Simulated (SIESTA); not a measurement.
ScTe under changes of volume

One of the cells (25.271 Å³/atom); the others are scaled copies at fixed shape and fractional positions:

```
Te Sc
1.0
     4.14930    0.00000    0.00000
    -2.07465    3.59340    0.00000
     0.00000    0.00000    6.77960
Te Sc
2 2
Cartesian
  2.0746 1.1978 5.0847
  0.0000 2.3956 1.6949
  0.0000 0.0000 3.3898
  0.0000 0.0000 0.0000
```

```yaml
Program: SIESTA 5.4.2
Functional: PBE
Potentials_or_basis: PseudoDojo 0.4 standard (PBE files)
Basis: DZP (energy shift 0.002 Ry; radii capped at 9.5 bohr)
Grid_cutoff: 800 Ry
Energy_shift: 0.002 Ry
k_mesh: 8 × 8 × 4
Occupations: fermi-dirac, width 0.05 eV
Spin: no spin polarisation
```

```csv
volume (Å³/atom),energy over the lowest point (meV/atom),pressure (GPa)
23.289,?,?
23.785,51.40,7.7
24.280,31.36,5.6
25.271,6.36,2.5
25.767,1.17,1.1
26.262,0.00,-0.2
```

Q: What does the run at 23.289 Å³/atom give?

A: Energy over the lowest point 78.38 meV/atom; pressure 9.8 GPa.

Worked out: A Birch-Murnaghan fit of order 3 (a polynomial in V^(-2/3)) to the other rows has its minimum at 26.14 Å³/atom with B0 = V·E''(V) = 70 GPa (rough, since the energies scatter) at fixed shape and positions, which overstates the stiffness. It gives 77.12 meV/atom at 23.289 Å³/atom, against the run's 78.38, and -dE/dV = 9.2 GPa, against 9.8.

Energies are extrapolated to zero smearing.

Caveats: semicore shells carry a single zeta, which can move pressures by several GPa and volumes by a few percent; the basis of atomic orbitals isn't converged, which shifts pressures, moduli and gaps.

Run times: 6 timed runs behind this (PBE single point; inputs of 4 atoms) needed 1.8 to 2.2 min of wall time each (median 1.9 min), on one thread of Arm Neoverse V1. Launch command of the longest: `siesta < ScTe.fdf > ScTe.out 2>&1`. The hosts were shared with other jobs, which can slow a run.
